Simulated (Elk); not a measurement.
**Equation of state of BN under PBEsol+D3(zero damping)**

It takes space group F-43m (No. 216, cubic). The conventional cell has a = 3.626 Å, b = 3.626 Å, c = 3.626 Å, α = 90.00°, β = 90.00°, γ = 90.00°. N (site symmetry -43m) has 4 B at 1.57 Å as nearest neighbours. Around B (site symmetry -43m) lie 4 N at 1.57 Å.

The cell is a database's computed one, not the measured one.

The cell was scaled at fixed shape and fractions and run with Elk, all-electron APW+lo, large basis; PBEsol+D3(zero damping), k mesh 10 × 10 × 10 on the cell of 2 atoms, fermi-dirac occupations of 0.05 eV, no spin polarisation, no spin-orbit coupling. Energies are those that the program minimises, any entropy of the smearing included.

```csv
V (Å³/atom),energy over the lowest row (meV/atom)
5.6017,11.20
5.7209,2.37
5.8401,0.00
5.9593,3.51
6.0785,?
6.1977,26.10
6.3168,44.27
```

Task: Fit the third-order Birch-Murnaghan form, give V0, B0 and B′, and predict the energy left open.

Result: With y = (V0/V)^(2/3), E = E0 + (9 V0 B0/16) [(y - 1)³ B′ + (y - 1)² (6 - 4y)]. Least squares through the rows shown give V0 = 5.8268 Å³/atom, E0 = -0.04 meV, B0 = 389.9 GPa (1 eV/Å³ = 160.218 GPa) and B′ = 3.57, with a largest miss of 0.01 meV. At V = 6.0785 the form with these constants gives 12.36 meV; the run gave 12.37 meV an atom. Measured volume: 5.905 Å³/atom at 300 K (a printed reference work), so the fit lies -1.3 % from it. The runs are for a static lattice.

Timing: the PBEsol+D3 equation of state behind this (2 atoms in its input) took 18 min of wall time on 2 threads of Intel Xeon Platinum 8488C (Sapphire Rapids). The host was shared with other jobs, which can slow a run.
